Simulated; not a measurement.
## ⁴¹K NMR of the central transition in KGaH4

Cell: a computed structure from the Materials Project (it need not be an observed phase).

Space group Pnma (No. 62); a = 8.9747, b = 5.5091, c = 7.2293 Å.

```
site  Wyckoff  site symmetry       x       y       z
   K       4c            .m.  0.6824  0.2500  0.3418
  Ga       4c            .m.  0.0620  0.2500  0.6897
  H9       4c            .m.  0.8993  0.2500  0.6069
 H13       4c            .m.  0.1891  0.2500  0.5378
 H17       8d              1  0.9169  0.9834  0.1823
```

One atom of each set is listed.

Method: Kohn–Sham DFT, r2SCAN, plane waves and PAW, scalar-relativistic, 500 eV cutoff, Γ-centred 3×5×4 k-points, Fermi–Dirac smearing 0.02 eV.

⁴¹K has I = 3/2 and Q = 73.40 mb (Pyykkö 2018); at 9.4 T its Larmor frequency is ν₀ = 10.3 MHz. Only the quadrupole interaction is simulated: positions count from each site's isotropic chemical shift, and J coupling is left out, as are shift anisotropy and dipolar coupling, which fast spinning averages.

Simulated pattern of one K site (fast magic-angle spinning, Gaussian broadening 0.2 kHz):

```csv
offset (kHz),height
-5.490,0
-5.239,6
-4.988,16
-4.736,17
-4.485,18
-4.234,19
-3.982,20
-3.731,22
-3.480,25
-3.228,28
-2.977,50
-2.726,89
-2.474,100
-2.223,65
-1.972,51
-1.720,43
-1.469,38
-1.218,34
-0.966,31
-0.715,29
-0.464,27
-0.212,25
0.039,9
0.290,0
```

Question: Which |C_Q| and η does the pattern imply?

Answer: The pattern spans 5.22 kHz before broadening and its centre of gravity is at -2.38 kHz, which fixes P_Q; the places of the horns and steps fix η. That gives P_Q = 0.989 MHz, |C_Q| = 0.858 MHz and η = 0.99. The sign of C_Q can't be read from the pattern.

The run took 84 s of wall time (84 s of CPU time) and 1.4 GiB at its peak, on 1 thread of Arm Neoverse V2 (aarch64; 8 cores open to the job, memory cap 2.5 GiB, no GPU), a shared host with a load of 0.4 a core.
